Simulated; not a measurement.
**SiGe (P6_3mc), random displacements**

These are results of DFT PBEsol, scalar-relativistic, plane waves, PAW, not measurements. Cutoff 420 eV, Γ-centred 12×12×6 k-points, Gaussian smearing of 0.03 eV. No spin polarisation. Energies are free energies at this smearing, counted from the undisturbed cell; pressure is positive in compression.

Zero of the scan (as given, not relaxed at this level, and it needn't be the usual structure):

```xyz
4
Lattice="3.9045 0.0000 0.0000 -1.9522 3.3814 0.0000 0.0000 0.0000 6.4508" Properties=species:S:1:pos:R:3 pbc="T T T"
Si    1.9522    1.1271    5.6419
Si    0.0000    2.2542    2.4165
Ge    1.9522    1.1271    3.2279
Ge    0.0000    2.2542    0.0025
```

The atoms are displaced (Å, in the unstrained cell):

```
atom ux uy uz
 Si1  -0.076  -0.130   0.055
 Si2   0.082   0.147   0.056
 Ge3   0.039  -0.150   0.130
 Ge4  -0.045   0.133  -0.240
```

The cell is not strained.

What are the energy change, the stress and the forces?

ΔE = 423.0 meV/atom; stress (xx, yy, zz, yz, xz, xy; compression positive) (-5.44, 21.39, 0.14, 0.71, -0.44, -1.12) GPa.
```csv
atom,Fx (eV/Å),Fy,Fz
Si1,0.22,5.46,-1.09
Si2,-0.23,-3.82,-1.72
Ge3,0.11,3.79,-0.30
Ge4,-0.11,-5.43,3.11
```

Cost: 1 run of about 0.32 core-minutes, on AMD EPYC 9R45 (Zen 5) (shared hosts).